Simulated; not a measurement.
Gd (P63/mmc): ferro- and antiferromagnetic starts

```yaml
crystal:
  lattice:
    - [3.63600, 0.00000, 0.00000]
    - [1.81800, 3.14887, 0.00000]
    - [0.00000, 0.00000, 11.56520]
  atoms:
    - { symbol: Gd, position: [0.66667, 0.66667, 0.12500] }
    - { symbol: Gd, position: [0.66667, 0.66667, 0.62500] }
    - { symbol: Gd, position: [0.33333, 0.33333, 0.37500] }
    - { symbol: Gd, position: [0.33333, 0.33333, 0.87500] }
```

Geometry: a structure as deposited in COD, repeated to hold the magnetic orders; nothing is relaxed.

The runs share r²SCAN, 8×8×3 k mesh, Fermi–Dirac smearing of 0.05 eV. PAW means the program on its default frozen-core files; LAPW is all-electron LAPW. Site moments are integrated in spheres about the atoms, whose radii differ between the methods. Start moments of the first PAW run (μB): Gd1 7, Gd2 7, Gd3 7, Gd4 7.

Energies count from the run that starts all moments parallel. Patterns list the atoms that start with 0.5 μB or more.

| start | ΔF PAW (meV/atom) | ΔF LAPW (meV/atom) | largest moment, PAW (μB) | M, PAW (μB/cell) | order at the end, PAW | P, PAW (GPa) |
| --- | --- | --- | --- | --- | --- | --- |
| Gd1↑, Gd2↑, Gd3↑, Gd4↑ | 0.0 | 0.0 | 7.58 | 31.79 | kept | 0.9 |
| Gd1↑, Gd2↑, Gd3↑, Gd4↓ | +12.4 | +12.2 | ? | 15.83 | kept | 0.8 |
| no spin polarisation | ? | – | 0.00 | 0.00 | – | 1.9 |

Problem. What belongs in the row "no spin polarisation", column "ΔF PAW (meV/atom)"?

Solution. +8043.1.

Problem. Fill in "largest moment, PAW (μB)" for the row "Gd1↑, Gd2↑, Gd3↑, Gd4↓".

Solution. 7.63.

Problem. Map the PAW energies of the orders that kept their pattern on E = −Σ J s_i s_j over ordered pairs, with couplings only between Gd atoms 3.57 Å apart. What J follows?

Solution. Per Gd atom, ΔE = Σ J·(n_parallel state − n_order), where n is the mean of Σ s_i s_j over a shell: Gd1↑, Gd2↑, Gd3↑, Gd4↓ has ΔE = +12.4 meV and Δn = 6.0. This gives J(3.57 Å) = +2.07 meV, which fits exactly since there are as many orders as couplings. All other shells are lumped into these numbers, so they are effective couplings.

The lowest of these ends as follows. Site moments (μB): Gd1 7.58, Gd2 7.58, Gd3 7.58, Gd4 7.58. Cell moment 31.79 μB. Orders of other supercells weren't tried and can lie lower.

The PAW files were made with PBE; the program remakes their cores once for the run's functional and then keeps them frozen. Without U a semilocal functional puts the f levels too near the Fermi level, which can change moments and the order of magnetic states; site and cell moments are spin moments. Spin–orbit coupling is left out although heavy atoms are present. In at least one run the program's final test of stability wasn't made or came to no verdict. With open f shells a run can end in a state that isn't the lowest. The magnetic state is the one that this cell and start allow. It needn't be the compound's measured order, which may need a larger cell or be absent. Left out because they may lie on a higher state: PAW, start Gd1↑ Gd2↓ Gd3↑ Gd4↓; LAPW, start Gd1↑ Gd2↓ Gd3↑ Gd4↓; PAW, start Gd1↑ Gd2↑ Gd3↓ Gd4↓.

Run times: 5 timed runs behind this (inputs of 4 atoms) took 54 s to 2.4 min of wall time each (median 91 s), on 2 threads of Intel Xeon Platinum 8259CL (Skylake/Cascade Lake). Launch command: `dft run input.yaml --threads 2 --pin off --max-ram 6144MiB --backend cpu --events-out ev --progress --plain --runs-dir out`. The hosts were shared, so the times are rough. The program was a development build.
